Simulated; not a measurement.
**Charge transition levels of the Mg on the Ga site in GaN, term by term**

Computed with DFT LDA, scalar-relativistic, plane waves, PAW. Settings: 420 eV cutoff, 2×2×2 k-mesh, shifted by half a step, Gaussian smearing of 0.01 eV, collinear spin in charge 0 alone.

Host crystal, relaxed:

```yaml
crystal:
  lattice:
    - [0.00000, 2.22770, 2.22770]
    - [2.22770, 0.00000, 2.22770]
    - [2.22770, 2.22770, 0.00000]
  atoms:
    - { symbol: Ga, position: [0.00000, 0.00000, 0.00000] }
    - { symbol: N, position: [0.25000, 0.25000, 0.25000] }
```

The Mg on the Ga site was set at (0.000, 0.000, 0.000) of the host cell, in a supercell of 32 sites (354 Å³), relaxed at fixed cell in each charge q, from a start with the atoms near it displaced at random. The host's Kohn–Sham gap is 1.96 eV and its static dielectric constant 10.1 (mean). For each charge: the supercell's free energy over the neutral one with q electrons exchanged at the valence band top, F(q) − F(0) + qE_v; the image-charge term; and the term that aligns the potential far from the defect with the host's.

```
 q F(q) − F(0) + qE_v (eV) image charge (eV) alignment (eV)
 0                    0.000              0.000           0.000
-1                   -0.484              0.291           0.176
```

Task: Add the terms and find the levels between neighbouring charges, ε(q/q′) = [A(q′) − A(q)]/(q − q′), with and without the two corrections.

Result: A(q): 0.000 eV for 0, -0.016 eV for -1.
| level | corrected (eV over E_v) | uncorrected (eV) |
| --- | --- | --- |
| (0/-1) | -0.02 | -0.48 |

As a check, a point charge in a simple cubic cell of this volume has q²αe²/(2εL) = 0.286 q² eV (e² = 14.40 eV Å, α = 2.837, L = 7.07 Å); the shape of the real cell can change it somewhat. The term grows as q², so it pushes donor levels down and acceptor levels up. The program doubts the alignment for q = -1, so levels beside it are uncertain by about that term.

Task: Which of these charges is lowest with the Fermi level at the valence band top, at mid-gap and at the conduction band bottom?

Result: The line A(q) + qE_F that lies lowest gives the charge: -1 at E_F = 0.00 eV, -1 at E_F = 0.98 eV, -1 at E_F = 1.96 eV. (0/-1) falls outside this Kohn–Sham gap, so the change of charge isn't reached within it; the real gap is usually wider and may hold a localised level, while a level that comes from a carrier in the host's bands only marks the band edge and moves with it. In charge 0 the cell has partly filled levels, from a carrier spread over the host's bands, a defect level that the small cell broadens into a band, or a degenerate defect level, so the levels beside it are doubtful. In charge 0 the extra carrier may sit in the host's bands, sampled away from their edge; a term of -0.02 eV would put the level beside it at that edge (it also undoes corrections that don't apply to a spread carrier) and isn't included above. Charges beyond those computed could lie lower near the band edges.

This zinc-blende form isn't the usual stable structure of the compound.

Cost: 3 runs of about 28 core-minutes in all, on AMD EPYC (Zen 3) (shared hosts).